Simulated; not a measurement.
Runs of the program on Cr. The structure is cubic, space group Im-3m (No. 229). The conventional cell has a = 2.969 Å, b = 2.969 Å, c = 2.969 Å, α = 90.00°, β = 90.00°, γ = 90.00°. Cr (site symmetry m-3m) is surrounded by 8 Cr at 2.57 Å.

```csv
spin,fixed moment (μB),k mesh,pressure (GPa),moment (μB)
"collinear, ferromagnetic start",0.8,10 × 10 × 10,-26.6,0.80
"collinear, ferromagnetic start",6.0,10 × 10 × 10,130.5,6.00
"collinear, ferromagnetic start",2.2,10 × 10 × 10,-2.9,2.20
"collinear, ferromagnetic start",1.5,10 × 10 × 10,(a),1.50
"collinear, random start",-,12 × 12 × 12,-32.2,0.00
```

Alike in all rows: task single point; level PBEsol; potentials or basis built-in PAW; cell as given; cutoff (eV) 420; smearing fermi-dirac 0.05 eV.

Q: Fill in the values left out.

A: (a) -16.4.

Caveats: the PAW data sets come from PBE, with cores solved anew for the run's functional, which leaves a small shift of forces and pressure; the total moment is fixed, so each spin has its own Fermi level (some runs); the thresholds are loose for stress (some runs); the pressure on the cell as given is tens of GPa (some runs); the starting moments weren't kept (some runs).

Run times: 5 timed runs behind this (PBEsol single point) took 0.68 to 1.4 s of wall time each (median 0.77 s), on 2 threads of Arm Neoverse V2. Launch command: `dft run input.yaml --threads 2 --pin off --max-ram 5632MiB --backend cpu --events-out ev --progress --plain --runs-dir out`. The hosts were shared, so the times are rough. The program was a development build.
